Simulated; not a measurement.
Nb3Al2N: ¹⁴N nuclear quadrupole resonance

Cell: a Materials Project structure (computed, not necessarily an observed phase), atoms as given.

```cif
data_Nb3Al2N
_symmetry_space_group_name_H-M 'P4_132'
_symmetry_Int_Tables_number 213
_cell_length_a 7.0634
_cell_length_b 7.0634
_cell_length_c 7.0634
_cell_angle_alpha 90.000
_cell_angle_beta 90.000
_cell_angle_gamma 90.000
loop_
_atom_site_label
_atom_site_type_symbol
_atom_site_symmetry_multiplicity
_atom_site_Wyckoff_symbol
_atom_site_fract_x
_atom_site_fract_y
_atom_site_fract_z
Al Al 8 c 0.1786 0.8214 0.3214
Nb Nb 12 d 0.7954 0.9546 0.3750
N N 4 a 0.8750 0.1250 0.6250
```

One atom of each set is listed.

Level of theory: DFT, r2SCAN, plane waves and PAW, scalar-relativistic, 500 eV cutoff, Γ-centred 5×5×5 k-points, Fermi–Dirac smearing 0.05 eV.

¹⁴N: I = 1, Q = 20.44 mb (year-2017 value). Static lattice, zero field.

Q: The simulated lines lie at 0.318 MHz. What are |C_Q|, η and |V_zz| at N?

A: For I = 1 the lines are ν± = (3/4)|C_Q|(1 ± η/3) and ν₀ = |C_Q|η/2. Here |C_Q| = 0.424 MHz, η = 0.00 and |V_zz| = 0.86 × 10²¹ V/m². The calculation gives V_zz negative; the lines don't show the sign. The site has 6 Nb at 2.21 Å.

An axis of threefold or higher order runs through N, so V_zz lies along it and η is zero.

With no gap above 0.1 eV, as in a metal, the gradients can converge slowly in k. Without spin–orbit coupling (the program notes it for Nb) the gradients can shift by some per cent, and by up to a factor of two, as the program warns.

Cost: the run behind this (24 atoms in its input) needed 2.6 min (wall time) on one thread of Arm Neoverse V1. Launch command: `dft run input.yaml --threads 1 --pin off --max-ram 2560MiB --backend cpu --events-out ev --progress --plain --runs-dir out`. The host was shared, and the program was a development build.
